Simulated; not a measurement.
## PrBr3: competing structures

Theory: DFT PBE, scalar-relativistic, plane waves, PAW, and for the lanthanide a 4f-in-core norm-conserving potential. Settings: cutoff 660 eV, Γ-centred meshes spaced at most about 0.3 Å⁻¹, and about 0.25 Å⁻¹ or finer for metals (2π included), Gaussian smearing. No spin polarisation.

Formation energies are uncorrected and refer to the elements' standard structures at the same level. The references include crystalline Br.

All energies are static (0 K, no zero-point motion). Larger cells and other orderings weren't all tried, so the list isn't exhaustive. No dispersion correction is applied, so the spacing and binding between layers, chains or molecules are poorly described (Cc), and this can change margins and order among such cells. Kohn–Sham gaps at this level usually fall short of measured ones. The zero gap of P6/mmm may come from the functional, which often closes small gaps. The reference form of Br is held partly by dispersion forces, which this level lacks.

Invented guesses and database cells were relaxed alike, and ends that match in structure were merged. ΔE counts from the first row. Coordination counts Br atoms around Pr (those within 1.25 times the shortest such distance or 1.15 times the sum of covalent radii, 1.27 where that leaves under three; a plus sign parts nearer from farther groups). The ends were matched against large subsets of the Crystallography Open Database and the Materials Project, so a missing match doesn't prove that a structure is unreported.

| # | reached from | type and space group | atoms | Å³/atom | coordination | ΔE (meV/atom) | gap on mesh (eV) | in databases | checks |
| --- | --- | --- | --- | --- | --- | --- | --- | --- | --- |
| 1 | a cell as deposited in COD | P6_3/m (No. 176) | 8 | 31.6 | Pr 9 | 0 | 3.40 | COD | - |
| 2 | a relaxed cell, shaken at random and relaxed again | Cc (No. 9) | 8 | 40.4 | Pr 7 | 47 | 3.12 | no match | - |
| 3 | random cell | ReO3, Pm-3m (No. 221) | 4 | 49.7 | Pr 6 | 88 | 3.16 | no match | no imaginary mode at Γ (other wave vectors untested) |
| 4 | ScF3 type (R32) | R32 (No. 155) | 4 | 38.8 | Pr 6 | 95 | 3.28 | no match | no imaginary mode at Γ (other wave vectors untested) |
| 5 | LiCd3 type (Fm-3m) | BiF3 (D0_3), Fm-3m (No. 225) | 4 | 26.8 | Pr 8+6 | 459 | 1.65 | no match | - |
| 6 | Cr3Os type (Pm-3n) | Pm-3n (No. 223) | 8 | 27.5 | Pr 12 | 494 | 0.77 | no match | - |
| 7 | MnFe3 type (P4/mmm) | P4/mmm (No. 123) | 4 | 27.3 | Pr 10 | 569 | 0.00 | no match | - |
| 8 | HoPb3 type (Pm-3m) | Pm-3m (No. 221) | 4 | 27.4 | Pr 12 | 617 | 0.42 | no match | - |
| 9 | random cell | P6/mmm (No. 191) | 4 | 36.6 | Pr 6 | 1064 | 0.00 | no match | - |

The lowest: Space group P6_3/m (No. 176), hexagonal, a = 8.124 Å, c = 4.424 Å. Pr is surrounded by 9 Br at 3.07–3.22 Å; Br is surrounded by 3 Pr at 3.07–3.22 Å and 8 Br at 3.57–3.70 Å. Its energy over the elements is −1.901 eV/atom. It is a structure that the Crystallography Open Database (COD) lists.

```cif
data_structure
_symmetry_space_group_name_H-M 'P6_3/m'
_symmetry_Int_Tables_number 176
_cell_length_a 8.1239
_cell_length_b 8.1239
_cell_length_c 4.4237
_cell_angle_alpha 90.000
_cell_angle_beta 90.000
_cell_angle_gamma 120.000
_cell_volume 252.84
loop_
_atom_site_label
_atom_site_type_symbol
_atom_site_symmetry_multiplicity
_atom_site_Wyckoff_symbol
_atom_site_fract_x
_atom_site_fract_y
_atom_site_fract_z
_atom_site_occupancy
Pr1 Pr 2 d 0.66667 0.33333 0.25000 1
Br1 Br 6 h 0.30122 0.38927 0.25000 1
```

The second: Space group Cc (No. 9), monoclinic, a = 14.617 Å, b = 5.929 Å, c = 7.582 Å, β = 100.3°. Pr is surrounded by 6 Br at 2.94–3.07 Å and 1 Br at 3.30 Å; Br on its first site has 2 Pr at 3.02–3.07 Å and 1 Pr at 3.30 Å; Br on its second site is surrounded by 2 Pr at 2.94 Å; around Br on its third site lie 2 Pr at 2.94 Å. Counting Br atoms around Pr, the first has Pr 9 and the second has Pr 7. Shaken at random and relaxed again, row 4 came back. Shaken at random and relaxed again, row 5 falls into row 2, 0.41 eV/atom lower, so it is a saddle point or a shallow minimum. Cells without such a test can be saddle points.

```
CELL_PARAMETERS angstrom
7.30861 -2.96454 0.00000
7.30861 2.96454 0.00000
-1.36159 0.00000 7.45869
ATOMIC_POSITIONS crystal
Pr 0.82772 0.54870 0.51116
Pr 0.54870 0.82772 0.01115
Br 0.07358 0.30289 0.15537
Br 0.30289 0.07358 0.65537
Br 0.73621 0.91919 0.34014
Br 0.91919 0.73621 0.84014
Br 0.45729 0.64038 0.24362
Br 0.64038 0.45729 0.74362
```

Some candidate types were left out of the draw beforehand, so a known form may be missing.

The lanthanide is trivalent by construction, without f bands, f moments or other valences. The reference runs of the other elements, and any phases without the lanthanide, used 420 eV, which shifts energies against them by under 10 meV/atom. The lanthanide's reference is the lowest of its hcp, dhcp and fcc cells.
